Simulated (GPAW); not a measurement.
NbC (Niobocarbide):

```
CELL_PARAMETERS angstrom
0.00000 2.23455 2.23455
2.23455 0.00000 2.23455
2.23455 2.23455 0.00000
ATOMIC_POSITIONS crystal
Nb 0.00000 0.00000 0.00000
C 0.50000 0.50000 0.50000
```

- Program: GPAW 26.7.0
- Task: relaxation of cell and atoms
- Functional: PBEsol
- Potentials or basis: PAW data sets generated in the run's folder for this functional
- Cutoff: 800 eV
- Basis: pw
- k mesh: 10 × 10 × 10
- Occupations: fermi-dirac, width 0.05 eV
- Spin: no spin polarisation

At the start: pressure -5.7 GPa; volume 11.16 Å³/atom.

Problem. Where does the relaxation end?

Solution. Over 3 steps the energy falls by 3.4 meV/atom and the volume is 10.95 Å³/atom (-1.8 %); space group Fm-3m (No. 225, to 0.05 Å).

Step by step:
| step | energy change (eV) | largest force (eV/Å) | pressure (GPa) | volume (Å³) |
| --- | --- | --- | --- | --- |
| 1 | 0.0000 | 0.0000 | -5.69 | 22.32 |
| 2 | -0.0049 | 0.0000 | -3.11 | 22.13 |
| 3 | -0.0068 | 0.0000 | 0.06 | 21.90 |

Final structure:
```yaml
crystal:
  lattice:
    - [0.00000, 2.22077, 2.22077]
    - [2.22077, 0.00000, 2.22077]
    - [2.22077, 2.22077, 0.00000]
  atoms:
    - { symbol: Nb, position: [0.00000, 0.00000, 0.00000] }
    - { symbol: C, position: [0.50000, 0.50000, 0.50000] }
```

Caveat: the real-space grid changes only in steps as the cell moves.

The PBEsol cell relaxation behind this (2 atoms in its input) needed 67 s of wall time on one thread of Arm Neoverse V1. The host was shared, so the time is rough.
